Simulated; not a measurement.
## TiO2 with nitrogen replacing O: gradients before and after relaxing the atoms

Start: a supercell of TiO2 (space group Pbcn) built from an entry of the Crystallography Open Database (COD), with all atoms left at the host's positions.

```xyz
48
Lattice="-4.5150 5.4970 4.9390 4.5150 -5.4970 4.9390 4.5150 5.4970 -4.9390" Properties=species:S:1:pos:R:3 pbc="T T T"
Ti    0.0000    0.9400    1.2348
Ti    0.0000    0.9400    6.1738
Ti    0.0000    6.4370    1.2347
Ti    4.5150    0.9400    1.2347
Ti    2.2575    1.8085    3.7043
Ti    2.2575    1.8085   -1.2347
Ti    6.7725    1.8085   -1.2347
Ti    2.2575    7.3055   -1.2347
Ti    0.0000    4.5570    3.7043
Ti    4.5150   -0.9400    3.7043
Ti    4.5150    4.5570   -1.2347
Ti    4.5150    4.5570    3.7043
Ti    2.2575    3.6885    1.2347
Ti    2.2575    3.6885    6.1738
Ti   -2.2575    3.6885    6.1738
Ti    2.2575   -1.8085    6.1738
N     1.2913    2.0669    2.0349
O     1.2913    2.0669    6.9739
O     1.2913    7.5639    2.0349
O     5.8063    2.0669    2.0349
O     0.9662    0.6816    4.5044
O     0.9662    0.6816   -0.4346
O     5.4812    0.6816   -0.4346
O     0.9662    6.1786   -0.4346
O     3.5488    0.6816    2.9041
O    -0.9662    6.1786    2.9041
O     3.5488    6.1786    2.9041
O     3.5488    6.1786   -2.0349
O     3.2237    2.0669    0.4346
O     3.2237    2.0669    5.3736
O    -1.2913    2.0669    5.3736
O     3.2237   -3.4301    5.3736
O     3.2237    3.4301    2.9041
O     3.2237    3.4301   -2.0349
O     3.2237   -2.0669    2.9041
O    -1.2913    3.4301    2.9041
O     3.5488    4.8154    0.4346
O     3.5488    4.8154    5.3736
O    -0.9662    4.8154    5.3736
O     3.5488   -0.6816    5.3736
O     0.9662    4.8154    2.0349
O     5.4812   -0.6816    2.0349
O     0.9662   -0.6816    2.0349
O     0.9662   -0.6816    6.9739
O     1.2913    3.4301    4.5044
O     1.2913    3.4301   -0.4346
O     5.8063    3.4301   -0.4346
O     1.2913    8.9271   -0.4346
```

Sites (sets of like atoms) are named by element and the number of their first atom in this list.

All values are calculated (DFT, PBE, plane waves and PAW, scalar-relativistic, 420 eV cutoff, Γ-centred 3×3×3 k-points, Fermi–Dirac smearing 0.01 eV, cell charge -1), not measured.

The largest force at the start is 2.1 eV/Å. Relaxing the ions at fixed cell moves them by 0.110 Å at most (atom 29, O) and 0.076 Å rms.

```tsv
site	atom	moved (Å)	first shell before	first shell after	V_zz before (10²¹ V/m²)	η before
Ti1	1	0.044	5 O at 1.89–2.05 Å, 1 N at 1.89 Å	1 N at 1.85 Å, 5 O at 1.91–2.14 Å	-3.48	0.74
Ti3	3	0.038	6 O at 1.89–2.05 Å	6 O at 1.84–2.09 Å	2.75	0.48
Ti5	5	0.071	5 O at 1.89–2.05 Å, 1 N at 1.95 Å	1 N at 1.89 Å, 5 O at 1.90–2.09 Å	4.52	0.93
Ti10	10	0.021	6 O at 1.89–2.05 Å	6 O at 1.86–2.09 Å	2.79	0.43
Ti11	11	0.065	6 O at 1.89–2.05 Å	6 O at 1.87–2.08 Å	2.92	0.37
Ti13	13	0.101	5 O at 1.89–2.05 Å, 1 N at 2.05 Å	5 O at 1.87–2.12 Å, 1 N at 1.96 Å	-3.37	0.72
N	17	0.096	3 Ti at 1.89–2.05 Å	3 Ti at 1.85–1.96 Å	-1.68	0.99
O29	29	0.110	3 Ti at 1.89–2.05 Å	3 Ti at 1.86–2.12 Å	-2.64	0.55
O30	30	0.092	3 Ti at 1.89–2.05 Å	3 Ti at 1.84–2.05 Å	-2.64	0.80
O33	33	0.094	3 Ti at 1.89–2.05 Å	3 Ti at 1.86–2.07 Å	-2.37	0.51
O41	41	0.104	3 Ti at 1.89–2.05 Å	3 Ti at 1.87–2.09 Å	-2.77	0.48
```

Task: How do the gradients change?

Result: 

```tsv
site	atom	V_zz after	η after	change of V_zz
Ti1	1	-3.05	0.57	+0.43
Ti3	3	-2.78	0.85	–
Ti5	5	3.58	0.60	-0.94
Ti10	10	2.51	0.86	-0.28
Ti11	11	3.03	0.34	+0.11
Ti13	13	-2.53	0.37	+0.84
N	17	1.41	0.52	–
O29	29	-2.66	0.50	-0.02
O30	30	-2.63	0.34	+0.01
O33	33	-2.63	0.56	-0.26
O41	41	-2.53	0.38	+0.24
```

The largest change of V_zz along a kept axis is on Ti5, from 4.52 to 3.58. In per cent, |V_zz| changes by -25 to +4 on Ti, -9 to +11 on O (all sites that start above 0.5, bar those whose gradient vanishes or changes sign or whose main axis turns by over 40°). Where |V_zz| stays above 0.1 and the axes keep their order, η moves most on O30, from 0.80 to 0.34. On Ti3, N the largest principal value lies along another axis in the second run, so the two V_zz can't be compared directly. The table leaves out 37 of the 48 sites, with |V_zz| up to 3.14; their tensors move by 0.87 at most along any direction. The statements above cover all sites. The host's own positions weren't relaxed first, so part of the change far from the defect can be the host's relaxation.

The defect repeats with the cell of 48 atoms, so it feels its images: sites between two images don't show the values beside a lone defect, and zeros or small values of η there can come from the images' arrangement. O and Ti carry a gradient in the pure host already, so the values there aren't the defect's effect alone. A uniform background compensates the cell's charge.
Before: The cell keeps the host's lattice, where the PBE pressure is 6 GPa (in a charged cell this depends on the convention for the mean potential). The neighbours have not yet relaxed around the defect (largest force 2.1 eV/Å), so a real crystal will differ.

Of two timed runs behind this (inputs of 48 atoms), the shorter took 2 min of wall time and the longer 9.7 min, on 4 threads of Arm Neoverse V1. Launch command: `dft run input.yaml --threads 4 --pin off --max-ram 8192MiB --backend cpu --events-out ev --progress --plain --runs-dir out`. The machines were shared with other jobs. The program was a development build.
